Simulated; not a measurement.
Does this entry for Li4B2O5 lie near equilibrium?

The cell is a Materials Project structure (computed, not necessarily an observed phase), taken as it stands.

```cif
data_Li4B2O5
_symmetry_space_group_name_H-M 'C2/c'
_symmetry_Int_Tables_number 15
_cell_length_a 9.6597
_cell_length_b 7.1785
_cell_length_c 6.0571
_cell_angle_alpha 90.000
_cell_angle_beta 108.826
_cell_angle_gamma 90.000
loop_
_atom_site_label
_atom_site_type_symbol
_atom_site_symmetry_multiplicity
_atom_site_Wyckoff_symbol
_atom_site_fract_x
_atom_site_fract_y
_atom_site_fract_z
Li1 Li 8 f 0.3686 0.6968 0.2352
Li2 Li 8 f 0.3661 0.0241 0.0327
B B 8 f 0.4040 0.3487 0.3412
O13 O 8 f 0.2363 0.9115 0.2151
O15 O 8 f 0.4639 0.2007 0.4810
O16 O 4 e 0.5000 0.4546 0.2500
```

One atom of each set is listed; the run and its k-mesh use a cell of 22 atoms with edges of 6.02, 6.02, 6.06 Å.

All values are calculated (DFT, PBE, plane waves and PAW, scalar-relativistic, 420 eV cutoff, Γ-centred 4×4×4 k-points, Fermi–Dirac smearing 0.02 eV), not measured.

**Question.** Do the atoms and the cell lie near the calculated equilibrium?

**Answer.** Nearly. The largest force is 0.16 eV/Å, on atom 2 (Li: 4 O at 1.95–2.10 Å; also 2 O at 2.87–3.29 Å), and the pressure is -0.4 GPa. Relaxing the atoms is still advisable, since electric field gradients respond to shifts of a few hundredths of an ångström.

Run time: the run behind this (22 atoms in its input) took 15 s of wall time on one thread of Intel Xeon 6975P-C (Granite Rapids). Command: `dft run input.yaml --threads 1 --pin off --max-ram 2560MiB --backend cpu --events-out ev --progress --plain --runs-dir out`. The host was shared, so the time is rough. The program was a development build.
